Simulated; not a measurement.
BN: energy above lowest point as volume scale varies

Results calculated with an electronic-structure code, not measured. Free energy against uniform scaling of the volume at fixed shape and fractions; periodic cell, basis, potentials, k mesh and filling as listed.

The cell before it is scaled or strained (space group R3m, No. 160):
```
CELL_PARAMETERS angstrom
1.25110 0.72230 3.37290
-1.25110 0.72230 3.37290
0.00000 -1.44470 3.37290
ATOMIC_POSITIONS crystal
B 0.99967 0.99967 0.99967
N 0.33276 0.33276 0.33276
```

Settings of every row: functional r2SCAN; dispersion D4; potentials PAW; wave cutoff 600 eV; density cutoff 2400 eV; k mesh 10x10x10; k shift 0x0x0; occupations fixed; smearing width 0 eV; spin none.

Limits: a layered crystal: even scaling strains the bonds within the layers, so this curve is stiffer than the crystal under pressure; the cell comes from a prototype or a list of computed structures and needn't be the stable phase.

| row | volume scale | V (Å³/atom) | energy above lowest point (meV/atom) |
| --- | --- | --- | --- |
| 1 | 0.92 | 8.413 | 44.3 |
| 2 | 0.9467 | 8.657 | ? |
| 3 | 0.9733 | 8.9 | 3.1 |
| 4 | 1 | 9.144 | 0 |
| 5 | 1.0267 | 9.389 | 6.8 |
| 6 | 1.0533 | 9.632 | 22.3 |
| 7 | 1.08 | 9.876 | 45.6 |

Question: what energy above lowest point should row 2 give?

Worked fit of energy above lowest point. Take u = (V_r/V)^(2/3) − 1 with V_r = 9.2665 Å³ an atom, which is twice the finite (Eulerian) strain; such expansions in the strain, on which the Birch-Murnaghan equation of state is built, carry the rest volume and the bulk modulus. The shown rows have u = 0.06654, 0.02727, 0.00891, -0.00872, -0.02546, -0.04158. Least squares give energy above lowest point = 2.22 − 389.9 × u + 15577 × u² − 3222 × u³ meV/atom; a parabola predicts inner rows, each left out in turn, worse (root mean square 0.15 against 0.025 meV/atom). All shown rows lie on it to the printed digit. Its lowest point lies at u = 0.0126, or V = 9.095 Å³ an atom, and the curvature there gives the bulk modulus at fixed shape and fractions, B = (4/9)(1 + u)² E″(u)/V = 248 GPa. Letting shape and atoms relax would as a rule lower it, by much in layered, chain or molecular crystals. The withheld row has u = 0.0464, so the fit gives 2.22 − 389.9 × (0.0464) + 15577 × (0.0464)² − 3222 × (0.0464)³ = 17.3 meV/atom.

The calculation gave 17.4 meV/atom. The fit lies 0.1 meV/atom (0.22 % of the column's range) below it, one unit of the last digit.

Cost: 7 timed runs behind this (inputs of 2 atoms) needed 8 to 8.8 s of wall time each (median 8.4 s), on one thread of Arm Neoverse N1. The hosts were shared, and the program was a development build.
